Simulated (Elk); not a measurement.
# LiO (Pm-3m) in Elk: single point with PBE

Aim: the single point of LiO with PBE.

Everything below comes from runs of Elk 11.2.3 (patched build). Logs are shortened: lines on timing, memory, paths and dates and some standing lists are left out, and cuts for length are marked.

**1. The structure**

It takes space group Pm-3m (No. 221, cubic). The conventional cell has a = 2.538 Å, b = 2.538 Å, c = 2.538 Å, α = 90.00°, β = 90.00°, γ = 90.00°. O (site symmetry m-3m) is surrounded by 8 Li at 2.20 Å. Li (site symmetry m-3m) is surrounded by 8 O at 2.20 Å.

The cell comes from a database or a generator and needn't be the stable form of this composition.

**2. Single point, PBE**

elk.in reads:

```
tasks
  0

xctype
  20

rgkmax
  8.0

gmaxvr
  14.0

lmaxapw
  9

lmaxo
  8

nrmtscf
  1.5

nempty
  8

epspot
  1e-06

epsengy
  1e-05

maxscl
  120

stype
  3

swidth
  0.001837466

tforce
  .true.

sppath
  './'

avec
  4.79635356116 0.00000000000 0.00000000000
  0.00000000000 4.79635356116 0.00000000000
  0.00000000000 0.00000000000 4.79635356116

atoms
  2
  'O.in'
  1
  0.0000000000 0.0000000000 0.0000000000   0.000 0.000 0.000
  'Li.in'
  1
  0.5000000000 0.5000000000 0.5000000000   0.000 0.000 0.000

ngridk
  10 10 10
```

O.in reads:

```
 'O'                                        : spsymb
 'oxygen'                                   : spname
  -8.00000                                  : spzn
   29165.12205                              : spmass
  0.707107E-06    1.8000    30.4661    300    : rminsp, rmt, rmaxsp, nrmt
   4                                        : nstsp
   1   0   1   2.00000  T                   : nsp, lsp, ksp, occsp, spcore
   2   0   1   2.00000  F
   2   1   1   2.00000  F
   2   1   2   2.00000  F
   1                                        : apword
    0.1500   0  F                           : apwe0, apwdm, apwve
   0                                        : nlx
   3                                        : nlorb
   0   2                                    : lorbl, lorbord
    0.1500   0  F                           : lorbe0, lorbdm, lorbve
    0.1500   1  F
   1   2                                    : lorbl, lorbord
    0.1500   0  F                           : lorbe0, lorbdm, lorbve
    0.1500   1  F
   0   2                                    : lorbl, lorbord
    0.1500   0  F                           : lorbe0, lorbdm, lorbve
   -0.8727   0  T
```

Li.in reads:

```
 'Li'                                       : spsymb
 'lithium'                                  : spname
  -3.00000                                  : spzn
   12652.66898                              : spmass
  0.115470E-05    1.8000    55.0825    300    : rminsp, rmt, rmaxsp, nrmt
   2                                        : nstsp
   1   0   1   2.00000  F                   : nsp, lsp, ksp, occsp, spcore
   2   0   1   1.00000  F
   1                                        : apword
    0.1500   0  F                           : apwe0, apwdm, apwve
   0                                        : nlx
   3                                        : nlorb
   0   2                                    : lorbl, lorbord
    0.1500   0  F                           : lorbe0, lorbdm, lorbve
    0.1500   1  F
   1   2                                    : lorbl, lorbord
    0.1500   0  F                           : lorbe0, lorbdm, lorbve
    0.1500   1  F
   0   2                                    : lorbl, lorbord
    0.1500   0  F                           : lorbe0, lorbdm, lorbve
   -1.8784   0  T
```

Potentials or basis: APW+lo.

Launch:

```bash
$ OMP_NUM_THREADS=2 elk
```

INFO.OUT:

```text
┌─────────────────────────┐
│ Elk code version 11.2.3 │
└─────────────────────────┘

All units are atomic (Hartree, Bohr, etc.)

┌─────────────────────────────────────────────────┐
│ Ground-state run starting from atomic densities │
└─────────────────────────────────────────────────┘

Lattice vectors :
   4.796353561       0.000000000       0.000000000
   0.000000000       4.796353561       0.000000000
   0.000000000       0.000000000       4.796353561

Reciprocal lattice vectors :
   1.309992107       0.000000000       0.000000000
   0.000000000       1.309992107       0.000000000
   0.000000000       0.000000000       1.309992107

Unit cell volume      :    110.3401496
Brillouin zone volume :    2.248050364

Muffin-tin inner radius fraction :   0.1000000000E-01

Nuclei treated as point charges

Species : 1 (O)
 parameters loaded from : O.in
 name : oxygen
 nuclear charge    :   -8.000000000
 electronic charge :    8.000000000
 atomic mass :    29165.12205
 muffin-tin radius :    1.800000000
 number of radial points in muffin-tin :    449
 inner part over the whole radius :   0.9710419873E-02
 number on inner part of muffin-tin    :    312
 approximate nuclear radius :   0.5115538663E-04
 number of mesh points to nuclear radius :    140
 atomic positions (lattice), magnetic fields (Cartesian) :
  1 :   0.00000000  0.00000000  0.00000000    0.00000000  0.00000000  0.00000000

Species : 2 (Li)
 parameters loaded from : Li.in
 name : lithium
 nuclear charge    :   -3.000000000
 electronic charge :    3.000000000
 atomic mass :    12652.66898
 muffin-tin radius :    1.800000000
 number of radial points in muffin-tin :    449
 inner part over the whole radius :   0.9897013335E-02
 number on inner part of muffin-tin    :    308
 approximate nuclear radius :   0.4000070961E-04
 number of mesh points to nuclear radius :    122
 atomic positions (lattice), magnetic fields (Cartesian) :
  1 :   0.50000000  0.50000000  0.50000000    0.00000000  0.00000000  0.00000000

Total number of atoms per unit cell :    2
Total muffin-tin volume :    48.85804895
 ratio of muffin-tin to unit cell volume :   0.4427948407

Spin treatment :
 spin-unpolarised

Number of Bravais lattice symmetries :   48
Number of crystal symmetries         :   48
Crystal has inversion symmetry
Real symmetric eigensolver will be used

k-point grid :     10    10    10
k-point offset :    0.000000000       0.000000000       0.000000000
k-point set is reduced with full crystal symmetry group
Total number of k-points :       56

Muffin-tin radius times maximum |G+k| :    8.000000000
 using average radius
[... 88 lines left out ...]
 total calculated charge     :    11.00001336
 total charge                :    11.00000000
 error                       :   0.1336333075E-04

┌─────────────────┐
│ Loop number : 2 │
└─────────────────┘

Energies :
 Fermi                       :    -0.61855665142460E-01
 sum of occupied eigenvalues :     -42.466701370532
 electron kinetic            :      82.479823098989
 core electron kinetic       :      58.205644974416
 Coulomb                     :     -155.37199077381
 Coulomb potential           :     -110.56398202083
 nuclear-nuclear             :     -25.604413779780
 electron-nuclear            :     -149.80709466827
 Madelung                    :     -100.08999976340
 xc potential                :     -14.382542448696
 exchange                    :     -10.089936093975
 correlation                 :    -0.34844976528633
 electron entropic           :    -0.56879877101227E-03
 total energy                :     -83.331122332858
[... 9 lines left out ...]
Charges :
 core                        :    2.000000000
 valence                     :    9.000000000
 interstitial                :    1.342913838
 muffin-tins (core leakage)
  species : 1 (O)
   atom 1                    :    7.502529416     ( -0.9510332997E-06)
  species : 2 (Li)
   atom 1                    :    2.154556747     (   0.000000000    )
 total in muffin-tins        :    9.657086162
 total calculated charge     :    11.00001335
 total charge                :    11.00000000
 error                       :   0.1335435605E-04

RMS change in Kohn-Sham potential (target) :    11.53563091     (  0.1000000000E-05)
Absolute change in total energy (target)   :   0.4029890665     (  0.1000000000E-04)

[... 11 loops left out; their totals and residuals stand in TOTENERGY.OUT and RMSDVS.OUT ...]

┌──────────────────┐
│ Loop number : 14 │
└──────────────────┘

Energies :
 Fermi                       :     0.52207903369647E-01
 sum of occupied eigenvalues :     -41.313128472814
 electron kinetic            :      82.542173570670
 core electron kinetic       :      58.300706520934
 Coulomb                     :     -154.94190201730
 Coulomb potential           :     -110.52102248299
 nuclear-nuclear             :     -25.604413779780
 electron-nuclear            :     -148.97353636841
 Madelung                    :     -99.681390775804
 xc potential                :     -13.334279560494
 exchange                    :     -10.027558341275
 correlation                 :    -0.34935775258891
 electron entropic           :    -0.52503152208952E-03
 total energy                :     -82.777169572015
[... 9 lines left out ...]
Charges :
 core                        :    2.000000000
 valence                     :    9.000000000
 interstitial                :    1.394976146
 muffin-tins (core leakage)
  species : 1 (O)
   atom 1                    :    7.430450238     ( -0.9508073533E-06)
  species : 2 (Li)
   atom 1                    :    2.174573617     (   0.000000000    )
 total in muffin-tins        :    9.605023854
 total calculated charge     :    11.00001247
 total charge                :    11.00000000
 error                       :   0.1247158182E-04

RMS change in Kohn-Sham potential (target) :   0.3555851963E-06 (  0.1000000000E-05)
Absolute change in total energy (target)   :   0.5170671528E-05 (  0.1000000000E-04)

Convergence targets achieved

┌──────────────────┐
│ Loop number : 15 │
└──────────────────┘

Energies :
 Fermi                       :     0.52207910509631E-01
 sum of occupied eigenvalues :     -41.313128365209
 electron kinetic            :      82.542173568356
 core electron kinetic       :      58.300706514575
 Coulomb                     :     -154.94190200268
 Coulomb potential           :     -110.52102246565
 nuclear-nuclear             :     -25.604413779780
 electron-nuclear            :     -148.97353635089
 Madelung                    :     -99.681390769859
 xc potential                :     -13.334279467919
 exchange                    :     -10.027558339954
 correlation                 :    -0.34935775277084
 electron entropic           :    -0.52503152095428E-03
 total energy                :     -82.777169558571
[... 9 lines left out ...]
Charges :
 core                        :    2.000000000
 valence                     :    9.000000000
 interstitial                :    1.394976140
 muffin-tins (core leakage)
  species : 1 (O)
   atom 1                    :    7.430450241     ( -0.9508073560E-06)
  species : 2 (Li)
   atom 1                    :    2.174573618     (   0.000000000    )
 total in muffin-tins        :    9.605023860
 total calculated charge     :    11.00001247
 total charge                :    11.00000000
 error                       :   0.1247158181E-04

┌──────────────────────────────┐
│ Self-consistent loop stopped │
└──────────────────────────────┘

Warning : forces by one radial function for each l from d on (see nxlo)

Wrote STATE.OUT

Warning : forces can be off the total's slope at a low rgkmax or by a GGA

Forces :
 species :    1 (O)
  atom :    1
   Hellmann-Feynman          :    -0.00000000   -0.00000000    0.00000000
   IBS                       :     0.00000000    0.00000000    0.00000000
   total force               :     0.00000000    0.00000000    0.00000000
   total magnitude           :     0.00000000
 species :    2 (Li)
  atom :    1
   Hellmann-Feynman          :     0.00000000    0.00000000    0.00000000
   IBS                       :    -0.00000000    0.00000000    0.00000000
   total force               :     0.00000000    0.00000000    0.00000000
   total magnitude           :     0.00000000
```

stdout:

```text
┌─────────────────────────────────┐
│ Elk code version 11.2.3 started │
└─────────────────────────────────┘

Info(readinput): the functional depends on the density's gradient
 twice the muffin-tin radial points are taken where nrmtscf is not given

┌──────────────────┐
│ Current task : 0 │
└──────────────────┘

┌──────────────────┐
│ Elk code stopped │
└──────────────────┘
```

Run time: 8.6 s. Hardware: 2 threads of Arm Neoverse V1, shared host; peak memory 0.06 GiB.

Results:

```yaml
Free_energy: -2252.4815 eV
Band_gap_on_the_k_mesh: none (metal or under the smearing width)
Density_of_states_at_the_Fermi_level: 1.72 states/eV per cell
```

Caveat: an odd number of electrons without spin polarisation forces a metal; a magnetic or distorted state may lie lower.

**3. The reference run**

An earlier run on the cell as given: functional PBE; potentials or basis APW+lo converged; rgkmax 10; k mesh 10 × 10 × 10; occupations fermi-dirac, width 0.05 eV; no spin polarisation.

* Band gap on the k mesh: none (metal or under the smearing width)
* Density of states at the Fermi level: 1.72 states/eV per cell
